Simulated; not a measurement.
Property card for MgH2O2

Level of theory: DFT PBE+D3(BJ), scalar-relativistic, plane waves, PAW.

Cutoff 420 eV; k points 9×9×6 on the computed 5-atom cell (Γ-centred); Gaussian smearing, width 0.02 eV; no spin polarisation.

The structure is relaxed at this level of theory with its symmetry kept. Whether it is the stable form of this composition wasn't checked.

Space group P-3m1 (No. 164). a = 3.159 Å, b = 3.159 Å, c = 4.611 Å, α = 90.00°, β = 90.00°, γ = 120.00°
| atom | site | symmetry | x | y | z |
| --- | --- | --- | --- | --- | --- |
| Mg | 1a | -3m. | 0.0000 | 0.0000 | 0.0000 |
| H | 2d | 3m. | 0.3333 | 0.6667 | 0.4358 |
| O | 2d | 3m. | 0.3333 | 0.6667 | 0.2257 |

| Property | Result |
| --- | --- |
| Space group | P-3m1 (No. 164) |
| Volume per atom | 7.97 Å³ |
| Kohn–Sham band gap | 4.50 eV, direct at Γ |
| Löwdin character of the top 1 eV of the valence band | O 2p 98 % |
| Löwdin character of the lowest 1 eV of the conduction band | H 1s 29 %, Mg 3s 29 %, O 2s 27 %, O 2p 10 %, unprojected 5 % |
| Electron masses at the edge by Cartesian direction of the standard setting (m_e; degenerate bands sorted by energy; no spin-orbit coupling) | x: 0.41; y: 0.41; z: 0.49 |
| Hole masses at the edge by Cartesian direction of the standard setting (m_e; degenerate bands sorted by energy; no spin-orbit coupling) | x: 13, 0.49; y: 13, 0.49; z: 5.1, 5.1 |
| Electronic dielectric constant xx, yy, zz of the standard setting (independent particles) | 2.7, 2.7, 2.8 |
| Bader charges (e) | Mg (1 in the cell) 1.74, H (2 in the cell) 0.55, O (2 in the cell) -1.42 |

An odd mesh misses points on the zone edge, so a gap read on it can be too wide.

Cost: 4 runs of about 2.4 core-minutes in all, on Arm Neoverse V1 (shared hosts).